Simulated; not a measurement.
Space group I4/mmm (No. 139). a = 4.166 Å, b = 4.166 Å, c = 9.536 Å, α = 90.00°, β = 90.00°, γ = 90.00°
```csv
atom,site,symmetry,x,y,z
Y,2a,4/mmm,0.0000,0.0000,0.0000
Si,4e,4mm,0.0000,0.0000,0.3669
Ru,4d,-4m2,0.0000,0.5000,0.2500
```

Equation of state of this YSi2Ru2 structure (not necessarily the ground state), with shape and atoms relaxed at each volume where symmetry leaves them free. It has no gap at any of these volumes. Computed with DFT r2SCAN, scalar-relativistic, plane waves, PAW.

Plane waves to 500 eV, a k mesh through Γ of 12×12×12 on the computed 5-atom cell and Gaussian smearing (0.10 eV); no spin polarisation.

| V (Å³/atom) | E − E(largest V) (meV/atom) | P (GPa) |
| --- | --- | --- |
| 14.564 | 85.03 | 27.54 |
| 15.060 | 13.56 | 18.80 |
| 15.557 | -32.95 | 11.41 |
| 16.053 | -58.40 | 5.19 |
| 16.550 | -66.17 | -0.02 |
| 17.046 | -59.25 | -4.33 |
| 17.543 | -40.22 | -7.84 |
| 18.205 | 0.00 | -11.44 |

Q: Fit a third-order Birch–Murnaghan equation to E(V).

A: V0 = 16.55 Å³/atom, B0 = 156 GPa, B0' = 5.1.

Wall-clock times with 5 atoms in the input, where recorded: r2SCAN fixed-volume relaxation (7 runs), 3.3 to 4.8 min each; r2SCAN cell relaxation, 3.8 min. They ran on one thread of Arm Neoverse V1. This isn't a like-for-like benchmark. The hosts were shared, and the program was a development build.
